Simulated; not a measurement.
Geometry optimisation: input, command and trajectory.

```yaml
crystal:
  lattice:
    - [5.5675572511, 0.0, 0.0]
    - [-2.7837786256, 4.8216460165, 0.0]
    - [0.0, 0.0, 6.7363110258]
  atoms:
    - { symbol: Ba, position: [0.3333333333, 0.6666666667, 0.25] }
    - { symbol: Ba, position: [0.6666666667, 0.3333333333, 0.75] }
    - { symbol: Ag, position: [0.0, 0.0, 0.0] }
    - { symbol: Ag, position: [0.0, 0.0, 0.5] }
    - { symbol: Bi, position: [0.3333333333, 0.6666666667, 0.75] }
    - { symbol: Bi, position: [0.6666666667, 0.3333333333, 0.25] }
basis:
  ecutwfc: 420
kpoints:
  mp_grid: { grid: [9, 9, 6] }
hamiltonian:
  xc: pbe
scf:
  occupations: { method: gaussian, width: 0.1 }
output:
  forces: true
  stress: true
  eigenvalues: true
relax:
  adjacent_minimum: "off"
  f_tol: 0.01
  max_steps: 30
  cell: { stress_tol: 0.1, fix: [volume] }
```

```bash
dft run input.yaml --threads 1 --pin off --max-ram 2560MiB --backend cpu --events-out ev --progress --plain --runs-dir out
```

Method: DFT PBE, scalar-relativistic, plane waves, PAW.

The volume is held at 0.88 times that of the relaxed cell.

Of 3 frames 3 are shown, positions in Å and forces in eV/Å; the SCF threshold varies from step to step. Steps run on the plane waves of an earlier cell, with a Pulay correction in the pressure. The basis is chosen afresh for the last frame, the zero of the energies, and at times for earlier ones too; energy and pressure step there, also at an unchanged geometry.

```xyz
6
Lattice="5.5676 0.0000 0.0000 -2.7838 4.8216 0.0000 0.0000 0.0000 6.7363" Properties=species:S:1:pos:R:3:forces:R:3 pbc="T T T" step=1 free_energy_over_end_meV_per_atom=0.02 pressure_GPa=5.10
Ba    0.0000    3.2144    1.6841    0.0000    0.0000    0.0000
Ba    2.7838    1.6072    5.0522    0.0000    0.0000    0.0000
Ag    0.0000    0.0000    0.0000    0.0000    0.0000    0.0000
Ag    0.0000    0.0000    3.3682    0.0000    0.0000    0.0000
Bi    0.0000    3.2144    5.0522    0.0000    0.0000    0.0000
Bi    2.7838    1.6072    1.6841    0.0000    0.0000    0.0000
6
Lattice="5.5627 0.0000 0.0000 -2.7813 4.8174 0.0000 0.0000 0.0000 6.7481" Properties=species:S:1:pos:R:3:forces:R:3 pbc="T T T" step=2 free_energy_over_end_meV_per_atom=0.00 pressure_GPa=5.09
Ba    0.0000    3.2116    1.6870    0.0000    0.0000    0.0000
Ba    2.7813    1.6058    5.0611    0.0000    0.0000    0.0000
Ag    0.0000    0.0000    0.0000    0.0000    0.0000    0.0000
Ag    0.0000    0.0000    3.3741    0.0000    0.0000    0.0000
Bi    0.0000    3.2116    5.0611    0.0000    0.0000    0.0000
Bi    2.7813    1.6058    1.6870    0.0000    0.0000    0.0000
6
Lattice="5.5627 0.0000 0.0000 -2.7813 4.8174 0.0000 0.0000 0.0000 6.7481" Properties=species:S:1:pos:R:3:forces:R:3 pbc="T T T" step=3 free_energy_over_end_meV_per_atom=0.00 pressure_GPa=5.09
Ba    0.0000    3.2116    1.6870    0.0000    0.0000    0.0000
Ba    2.7813    1.6058    5.0611    0.0000    0.0000    0.0000
Ag    0.0000    0.0000    0.0000    0.0000    0.0000    0.0000
Ag    0.0000    0.0000    3.3741    0.0000    0.0000    0.0000
Bi    0.0000    3.2116    5.0611    0.0000    0.0000    0.0000
Bi    2.7813    1.6058    1.6870    0.0000    0.0000    0.0000
```

It took 67 s on 1 thread of Arm Neoverse V2, on a shared host, peak memory 0.65 GiB.

Spin–orbit coupling is left out, which can shift energies with elements as heavy as these.